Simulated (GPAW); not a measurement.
SiO2:

```
Si O
1.0
     4.23317    0.00000    0.00000
     0.00000    4.23317    0.00000
     0.00000    0.00000    2.69349
Si O
2 4
Cartesian
  0.0000 0.0000 0.0000
  2.1166 2.1166 1.3467
  3.4155 0.8177 1.3467
  1.2989 1.2989 0.0000
  0.8177 3.4155 1.3467
  2.9343 2.9343 0.0000
```

The cell comes from a database or a generator and needn't be the stable form of this composition.

Base run:

```yaml
Program: GPAW 26.7.0
Functional: r2SCAN
Potentials_or_basis: GPAW PAW data sets (gpaw-data 1.2.1)
Cutoff: 800 eV
Basis: pw
k_mesh: 5 × 5 × 8
Occupations: fermi-dirac, width 0.05 eV
Spin: no spin polarisation
```

Its results: band gap on the k mesh 6.08 eV, direct; pressure -6.4 GPa; largest force 0.040 eV/Å.

**Question.** The run is repeated on the same cell with these changes: functional from r2SCAN to PBE. What comes out?

**Answer.** Band gap on the k mesh 5.07 eV, direct; pressure 3.6 GPa; largest force 0.092 eV/Å.

r2SCAN gives the wider gap, since meta-GGAs in the generalised Kohn-Sham scheme recover part of the derivative discontinuity.

Caveats: the PAW data sets were made with another functional, which shifts forces and pressure a little (some runs).

Wall times with 6 atoms in the input: PBE band structure, 92 s; r2SCAN band structure, 4 min. They ran on one thread of Arm Neoverse V2. This isn't a like-for-like benchmark. The hosts were shared with other jobs, which can slow a run.
